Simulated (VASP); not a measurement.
A run of VASP 6.6.1 is set up as follows.

INCAR

```
  PREC = Accurate
  ENCUT = 520
  EDIFF = 1E-6
  ISMEAR = 0
  SIGMA = 0.05
  LREAL = F
  LASPH = T
  NELM = 100
  ALGO = Fast
  ISIF = 2
  LWAVE = F
  LCHARG = F
  GGA = PE
  NBANDS = 24
```

Contents of KPOINTS:

```
Automatic mesh
0
Gamma
  9 9 4
```

The input POSCAR:

```
BaO
1.0
    3.8127358890      0.0000000000      0.0000000000
   -1.9063679445      3.3019261378      0.0000000000
    0.0000000000      0.0000000000      6.6432553984
Ba O
2 2
Direct
    0.3043672871      0.6901983863      0.2500000000
    0.6956327129      0.3098016137      0.7500000000
    0.0000000000      0.0000000000      0.5000000000
    0.0000000000      0.0000000000      0.0000000000
```

Potentials or basis: VASP PAW PBE potentials, release 64 (Ba_sv, O).

Run with:

```console
$ cat potpaw_PBE.64/Ba_sv/POTCAR potpaw_PBE.64/O/POTCAR > POTCAR
$ mpirun -np 1 vasp_std > vasp.out
```

Problem. What does it give for the largest force?

Solution. 0.604 eV/Å.

Problem. Estimate the band gap on the k mesh.

Solution. 2.25 eV, indirect (least direct gap 2.33 eV).

Forces on the atoms (eV/Å):
```
Ba   0.539 -0.273  0.000
Ba  -0.539  0.273  0.000
O    0.000  0.000  0.000
O    0.000  0.000  0.000
```

Caveat: spin-orbit coupling is left out, which moves the levels of the heavy elements; an odd mesh through Γ misses points on the zone boundary, where band edges often lie.

Time and hardware: the PBE single point behind this (4 atoms in its input) needed 7.6 min of wall time on one MPI rank of AMD EPYC 7R43 (Zen 3). The host was shared, so the time is rough.
